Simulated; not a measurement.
Runs of the program on MnPd. It takes space group P4/mmm (No. 123, tetragonal). The conventional cell has a = 2.877 Å, b = 2.877 Å, c = 3.585 Å, α = 90.00°, β = 90.00°, γ = 90.00°. Pd (site symmetry 4/mmm) is surrounded by 8 Mn at 2.71 Å and 4 Pd at 2.88 Å. Mn (site symmetry 4/mmm) is surrounded by 8 Pd at 2.71 Å and 4 Mn at 2.88 Å.

```csv
task,level,cell,k mesh,atoms under strain,gap on the mesh (eV),pressure (GPa),moment (μB),relaxed volume (Å³/atom)
relaxation of cell and atoms,revPBE+D3(BJ),relaxed,9 × 9 × 8,-,-,0.0,4.45,14.54
elastic constants,PBE,as given,7 × 7 × 6,clamped,none,(b),4.39,-
relaxation of cell and atoms,revPBE+D4,relaxed,9 × 9 × 8,-,-,0.0,4.46,(c)
elastic constants,LDA,as given,7 × 7 × 6,relaxed,none,-9.8,4.38,-
relaxation of cell and atoms,RPBE+D4,relaxed,9 × 9 × 8,-,-,0.0,4.46,(a)
```

Alike in all rows: potentials or basis built-in PAW; spin collinear, ferromagnetic start; cutoff (eV) 420; smearing fermi-dirac 0.05 eV.

Q: Estimate the missing entries.

A: (a) 14.91; (b) 3.2; (c) 14.86.

Caveats: the PAW data sets come from PBE, with cores solved anew for the run's functional, which leaves a small shift of forces and pressure (some runs); the plane-wave basis is chosen anew once the cell has moved, so the energies of steps on either side of that aren't comparable (some runs); the cell is more than 3 GPa from zero pressure, which shifts response properties (some runs); elastic constants of metals need much finer meshes, so these are rough (some runs).

A k mesh can miss the band edges, and the runs leave out spin-orbit coupling on Pd.

A gap of «none» marks a metal or a gap under the smearing width.

Wall-clock times with 2 atoms in the input: revPBE+D3(BJ) cell relaxation, 5.7 s; RPBE+D4 cell relaxation, 6.9 s; revPBE+D4 cell relaxation, 11 s; LDA elastic-constant run, 12 s; PBE elastic-constant run, 14 s. They ran on 2 threads of AMD EPYC 9R45 (Zen 5) or Intel Xeon 6975P-C (Granite Rapids). The times give a sense of scale, and aren't a controlled comparison. The hosts were shared, so the times are rough. The program was a development build.
